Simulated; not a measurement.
Crystal: KNi2S2.

```xyz
5
Lattice="-1.8955 1.8955 6.4145 1.8955 -1.8955 6.4145 1.8955 1.8955 -6.4145" Properties=species:S:1:pos:R:3 pbc="T T T"
Ni    1.8955    0.0000    3.2073
Ni    0.0000    1.8955    3.2073
K     0.0000    0.0000    0.0000
S     0.0000    0.0000    8.2106
S     0.0000    0.0000    4.6184
```

```yaml
Program: an electronic-structure code
Task: relaxation of cell and atoms
Functional: PBEsol
Dispersion: D4
Potentials_or_basis: built-in PAW
Cutoff: "420 eV (not typed: the program's choice for these potentials)"
k_mesh: 10 × 10 × 10
Occupations: fermi-dirac, width 0.05 eV
Spin: collinear spin, ferromagnetic start
Starting_moments: "[1.0, 1.0, 0.0, 0.0, 0.0] μB"
```

At the start: volume 18.44 Å³/atom.

Q: Where does the relaxation end?

A: It ends after 9 steps and the volume is 16.67 Å³/atom (-9.6 %); space group I4/mmm (No. 139, to 0.05 Å); moment 0.00 μB per cell.

Step by step:
| step | energy change (eV) | largest force (eV/Å) | volume (Å³) |
| --- | --- | --- | --- |
| 1 | 0.0000 | 1.5390 | 92.19 |
| 2 | -0.2850 | 0.9498 | 88.70 |
| 3 | -0.4204 | 0.0842 | 82.51 |
| 4 | -0.4574 | 0.1777 | 83.70 |
| 5 | -0.4799 | 0.0508 | 83.62 |
| 6 | -0.4802 | 0.0092 | 83.27 |
| 7 | -0.4788 | 0.0090 | 83.27 |
| 8 | -0.4788 | 0.0000 | 83.36 |
| 9 | -0.4789 | 0.0000 | 83.36 |

Final structure:
```yaml
crystal:
  lattice:
    - [-1.85740, 1.85740, 6.04079]
    - [1.85740, -1.85740, 6.04079]
    - [1.85740, 1.85740, -6.04079]
  atoms:
    - { symbol: Ni, position: [0.25000, 0.75000, 0.50000] }
    - { symbol: Ni, position: [0.75000, 0.25000, 0.50000] }
    - { symbol: K, position: [0.00000, 0.00000, 0.00000] }
    - { symbol: S, position: [0.64960, 0.64960, 0.00000] }
    - { symbol: S, position: [0.35040, 0.35040, 0.00000] }
```

Caveat: the plane-wave basis is chosen anew once the cell has moved, so the energies of steps on either side of that aren't comparable; the PAW data sets come from PBE, with cores solved anew for the run's functional, which leaves a small shift of forces and pressure; the starting moments weren't kept.

Time and hardware: the PBEsol+D4 cell relaxation behind this (5 atoms in its input) took 59 s of wall time on 2 threads of AMD EPYC 9R45 (Zen 5), with a peak memory of 0.81 GiB. Launch command: `dft run input.yaml --threads 2 --pin off --max-ram 5632MiB --backend cpu --events-out ev --progress --plain --runs-dir out`. The host was shared, so the time is rough. The program was a development build.
